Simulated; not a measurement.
# AgPt3 under changes of volume

One of the cells (14.830 Å³/atom); the others are scaled copies at fixed shape and fractional positions:

```
CELL_PARAMETERS angstrom
3.90000 0.00000 0.00000
0.00000 3.90000 0.00000
0.00000 0.00000 3.90000
ATOMIC_POSITIONS crystal
Pt 0.50000 0.50000 0.00000
Pt 0.50000 0.00000 0.50000
Pt 0.00000 0.50000 0.50000
Ag 0.00000 0.00000 0.00000
```

- Program: an electronic-structure code
- Functional: PBE
- Potentials or basis: built-in PAW
- Cutoff: 420 eV (not typed: the program's choice for these potentials)
- k mesh: 7 × 7 × 7
- Occupations: fermi-dirac, width 0.05 eV
- Spin: no spin polarisation

```tsv
volume (Å³/atom)	energy over the lowest point (meV/atom)	pressure (GPa)
13.940	219.30	40.5
14.237	152.13	32.4
14.533	99.19	25.1
14.830	58.84	18.7
15.126	29.68	13.0
15.423	?	?
15.720	0.00	3.5
```

Question: What does the run at 15.423 Å³/atom give?

Answer: Energy over the lowest point 10.44 meV/atom; pressure 8.0 GPa.

Worked out: A Birch-Murnaghan fit of order 3 (a polynomial in V^(-2/3)) to the other rows has its minimum at 15.97 Å³/atom, just outside them, with B0 = V·E''(V) = 207 GPa and B' = 5.3. It gives 10.41 meV/atom at 15.423 Å³/atom, against the run's 10.44, and -dE/dV = 7.9 GPa, against 8.0.

Energies are extrapolated to zero smearing.

Run times: 7 timed runs behind this (PBE single point; inputs of 4 atoms) needed 1.1 to 1.7 s of wall time each (median 1.1 s), on 2 threads of Arm Neoverse V2. Launch command: `dft run input.yaml --threads 2 --pin off --max-ram 5120MiB --backend cpu --events-out ev --progress --plain --runs-dir out`. The hosts were shared with other jobs. The program was a development build.
